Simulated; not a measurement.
Structure: MgZn₇O₈ (P3m1) from a database structure, at its r2SCAN minimum. It is trigonal, P3m1 (No. 156); conventional cell a = 6.478 Å, c = 5.199 Å, 11.81 Å³ an atom. Mg has 4 O at 1.96–1.97 Å; Zn has 4 O at 1.97–1.98 Å; O has 1 Mg at 1.97 Å and 3 Zn at 1.97 Å; O has 4 Zn at 1.98 Å; O has 4 Zn at 1.97–1.98 Å; O has 1 Mg at 1.96 Å and 3 Zn at 1.97–1.98 Å.

```
Mg Zn O
1.0
     6.47758    0.00000    0.00000
    -3.23879    5.60975    0.00000
     0.00000    0.00000    5.19933
Mg Zn O
1 7 8
Direct
  0.66667 0.33333 0.49986
  0.16594 0.33188 0.49784
  0.83347 0.16653 0.00035
  0.33307 0.16653 0.00035
  0.66812 0.83406 0.49784
  0.16594 0.83406 0.49784
  0.83347 0.66693 0.00035
  0.33333 0.66667 0.99863
  0.66667 0.33333 0.87902
  0.33333 0.66667 0.37975
  0.66683 0.83342 0.87938
  0.16658 0.83342 0.87938
  0.16658 0.33317 0.87938
  0.83248 0.16752 0.38069
  0.33504 0.16752 0.38069
  0.83248 0.66496 0.38069
```

4 runs of the program on this cell differ in the functional (and in the settings that go with it). Levels are in eV from each run's valence top; v1 is the last filled band, c1 the first empty one.

Run A, mean stress +5.8 GPa (compression positive):
```
point     v4     v3     v2     v1    c1    c2
    Γ  -0.72  -0.10   0.00   0.00  1.10  5.47
    M  -0.58  -0.49  -0.41  -0.29  3.42  3.60
    K  -0.72  -0.54  -0.53  -0.51  3.99  4.00
    A  -0.49  -0.49  -0.27  -0.27  3.62  3.82
    L  -1.06  -0.85  -0.82  -0.76  4.90  4.94
    H  -1.10  -1.08  -1.03  -1.00  5.29  5.31
```

Run B, mean stress 0.0 GPa (compression positive):
```
point     v4     v3     v2     v1    c1    c2
    Γ  -0.73  -0.10   0.00   0.00  1.54  6.11
    M  -0.59  -0.51  -0.41  -0.29  3.88  4.07
    K  -0.73  -0.54  -0.53  -0.52  4.47  4.47
    A  -0.50  -0.50  -0.28  -0.28  4.09  4.30
    L  -1.08  -0.86  -0.83  -0.77  5.41  5.46
    H  -1.12  -1.10  -1.05  -1.02  5.81  5.82
```

Run C, mean stress +1.4 GPa (compression positive):
```
point     v4     v3     v2     v1    c1    c2
    Γ  -0.75  -0.08   0.00   0.00  2.82  7.49
    M  -0.61  -0.52  -0.42  -0.30  5.21  5.38
    K  -0.76  -0.59  -0.56  -0.54  5.82  5.83
    A  -0.52  -0.52  -0.29  -0.29  5.43  5.63
    L  -1.12  -0.90  -0.88  -0.82  6.79  6.83
    H  -1.17  -1.14  -1.10  -1.07  7.19  7.21
```

Run D, mean stress +1.2 GPa (compression positive):
```
point     v4     v3     v2     v1    c1    c2
    Γ  -0.76  -0.08   0.00   0.00  3.50  8.23
    M  -0.62  -0.54  -0.44  -0.31  5.94  6.12
    K  -0.78  -0.60  -0.57  -0.56  6.56  6.58
    A  -0.53  -0.53  -0.30  -0.30  6.17  6.36
    L  -1.14  -0.92  -0.90  -0.83  7.53  7.57
    H  -1.19  -1.16  -1.12  -1.09  7.94  7.95
```

Q: Match the runs to PBE, r2SCAN, HSE06, PBE0.

A: A is PBE, B is r2SCAN, C is HSE06, D is PBE0. In order of the gap: PBE 1.10, r2SCAN 1.54, HSE06 2.82, PBE0 3.50 eV. The stress vanishes for r2SCAN, which relaxed the cell.

(Simulation; spin polarisation is off.)

The program warns that its thresholds are loose for a hybrid's stress.

The meshes of the hybrids are coarse, so their gaps aren't converged to the digits shown.

Wall-clock times with 16 atoms in the input: r2SCAN single point, 12 s; r2SCAN relaxation, 15 s; PBE band structure, 16 s; PBE relaxation, 28 s; PBE0 single point, 4.8 min; HSE06 single point, 4.8 min. They ran on one NVIDIA H100 GPU, with 2 threads of AMD EPYC 7R13 (Zen 3). The times give a sense of scale, and aren't a controlled comparison. The hosts were shared, and the program was a development build.
